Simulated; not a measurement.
## CsFe2As2: experiment and calculation

**What was measured.**

From “Quantum criticality in AFe2As2 with A = K, Rb, and Cs suppresses superconductivity”, 2015, arxiv:1510.01857, for a bulk crystal of CsFe2As2 at 300 K: lattice constant a 3.902 ± 0.002 Å; lattice constant c 15.14 ± 0.02 Å.

How close the calculation comes is told below.

Computed with an electronic-structure code, DFT PBE, scalar-relativistic, plane waves, PAW.

Cutoff 420 eV; k points 14×14×14 on the computed 5-atom cell (Γ-centred); Gaussian smearing, width 0.10 eV; collinear spin from starting moments 0 1.04 1.04 0 0 μB.

Relaxed structure, symmetry kept:

```yaml
crystal:
  lattice:
    - [-1.88580, 1.88580, 7.75957]
    - [1.88580, -1.88580, 7.75957]
    - [1.88580, 1.88580, -7.75957]
  atoms:
    - { symbol: Cs, position: [0.00000, 0.00000, 0.00000] }
    - { symbol: Fe, position: [0.75000, 0.25000, 0.50000] }
    - { symbol: Fe, position: [0.25000, 0.75000, 0.50000] }
    - { symbol: As, position: [0.66033, 0.66033, 0.00000] }
    - { symbol: As, position: [0.33967, 0.33967, 0.00000] }
```

- Space group: I4/mmm (No. 139)
- Volume per atom: 22.08 Å³
- Formation energy from the elements' standard states (uncorrected): -0.276 eV/atom
- Kohn–Sham band gap: none (metal)
- Density of states at the Fermi level: 4.66 states/eV per cell
- Löwdin character within 0.5 eV of the Fermi level: Fe 3d 82 %, As 4p 12 %, unprojected 4 %
- Bader charges (e): Cs (1 in the cell) 0.69, Fe (2 in the cell) 0.26, As (2 in the cell) -0.60
- Total moment: 1.63 μB per cell
- Site moments (μB; atoms counted from 1 over the whole cell): Fe (atom 2) 0.94, Fe (atom 3) 0.94, As (atom 4) -0.07, As (atom 5) -0.07

Spin-orbit coupling is left out, which matters for the bands of heavy elements. Only parallel moments were tried here.

Only this magnetic start was tried.

Against the measured lattice constant a of CsFe2As2, 3.902 Å (300 K; the paper above), the calculated 3.772 Å is off by -3.3 %. Against the measured lattice constant c of CsFe2As2, 15.14 Å (300 K; the paper above), the calculated 15.519 Å is off by +2.5 %. The calculation is for 0 K without zero-point motion.

Cost: 1 run of about 8.7 core-minutes, on Arm Neoverse V2 (shared hosts).